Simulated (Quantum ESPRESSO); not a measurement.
**AgI (Iodargyrite) in Quantum ESPRESSO: the effect of Hubbard term**

Crystal: AgI (Iodargyrite).

```
I Ag
1.0
     4.59000    0.00000    0.00000
    -2.29500    3.97506    0.00000
     0.00000    0.00000    7.52000
I Ag
2 2
Direct
  0.33333 0.66667 0.50000
  0.66667 0.33333 0.00000
  0.33333 0.66667 0.13000
  0.66667 0.33333 0.63000
```

Alike in all runs:

```yaml
Program: Quantum ESPRESSO 7.5
Task: single point
Functional: PBEsol
Potentials_or_basis: SSSP 1.3 efficiency PBE
Cutoff: 816 eV
Density_cutoff: 5987 eV
k_mesh: 7 × 7 × 4
Occupations: fermi-dirac, width 0.05 eV
Spin: no spin polarisation
Hubbard_projectors: atomic
Mixing_beta: 0.3
Most_SCF_iterations: 120
SCF_threshold: 8e-10 Ry
```

Question: One run gave: gap on the mesh 1.77 eV; pressure 0.5 GPa. Which Hubbard term did it use?
A. Ag d U = 1 eV
B. Ag d U = 2 eV
C. Ag d U = 4 eV
D. none
E. Ag d U = 8 eV

Answer: E.

```tsv
Hubbard term	gap on the mesh (eV)	pressure (GPa)
none	1.24	-0.6
Ag d U = 1 eV	1.34	-0.4
Ag d U = 2 eV	1.43	-0.3
Ag d U = 3 eV	1.51	-0.1
Ag d U = 4 eV	1.57	0.0
Ag d U = 5 eV	1.63	0.1
Ag d U = 6 eV	1.68	0.3
Ag d U = 8 eV	1.77	0.5
```

Caveats: the potentials were made for another functional, which shifts forces and pressure; spin-orbit coupling is left out, which moves the levels of the heavy elements.

A gap of «none» marks a metal or a gap under the smearing width.

Wall times with 4 atoms in the input: PBEsol single point, 3 min; PBEsol+U single point (7 runs), 3.1 to 3.6 min each. They ran on 2 MPI ranks of Intel Xeon at 2.5 GHz (Skylake/Cascade Lake). Launch command of the longest: `OMP_NUM_THREADS=1 mpirun -n 2 pw.x -nk 2 -in pw.in > pw.out`. Each time covers all that its run computed. The hosts were shared with other jobs, which can slow a run.
